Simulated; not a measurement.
Stress against strain in ZnSe

```
CELL_PARAMETERS angstrom
0.00000 2.83380 2.83380
2.83380 0.00000 2.83380
2.83380 2.83380 0.00000
ATOMIC_POSITIONS crystal
Zn 0.00000 0.00000 0.00000
Se 0.75000 0.75000 0.75000
```

Atom numbers follow the list: Zn1, Se2.

The cell comes from COD entry 9008857, which wasn't checked; take it as a given geometry.

These are results of DFT, LDA, all-electron LAPW, scalar-relativistic, not measurements.

Settings: a Γ-centred 8×8×8 k mesh, Fermi–Dirac smearing of 0.03 eV, basis error target 1 meV/atom, no spin polarisation.

The strain is applied along the Cartesian axes of the cell as listed (the other components stay zero). Fractional coordinates are held (clamped ions).

σ is the change of stress from the unstrained cell, whose pressure is -3.37 GPa (positive in compression); in σ tension is positive, so slopes are stress–strain coefficients at that pressure.

Only quantities that a quadratic follows smoothly over the whole series are listed; rougher ones are left out.

```
εxx = εyy  σzz (GPa)  σxx (GPa)
  -0.0300      -3.09      -4.33
  -0.0200      -1.93      -2.75
  -0.0100      -0.91      -1.31
   0.0000       0.00       0.00
   0.0100       0.80       1.19
   0.0300       2.11       3.24
```

**Question.** Fit the series and read off the stiffness at zero strain.

**Answer.** Least-squares fits y = p0 + p1 x + p2 x² to the rows give σzz (GPa): p1 = 86.4, p2 = -540; σxx (GPa): p1 = 126, p2 = -610. So 2 C12 = 86 GPa and C11 + C12 = 126 GPa.

**Question.** One run, at εxx = εyy = 0.0200, is withheld. Predict its row.

**Answer.** The fits give 1.51, 2.28; the run gave 1.50, 2.27.

Cost: 7 timed runs behind this (inputs of 2 atoms) took 12 to 38 s of wall time each (median 37 s), on one thread of Arm Neoverse V1 or Intel Xeon 6975P-C (Granite Rapids). Launch command: `dft run input.yaml --threads 1 --pin off --max-ram 3072MiB --backend cpu --events-out ev --progress --plain --runs-dir out`. The hosts were shared with other jobs. The program was a development build.
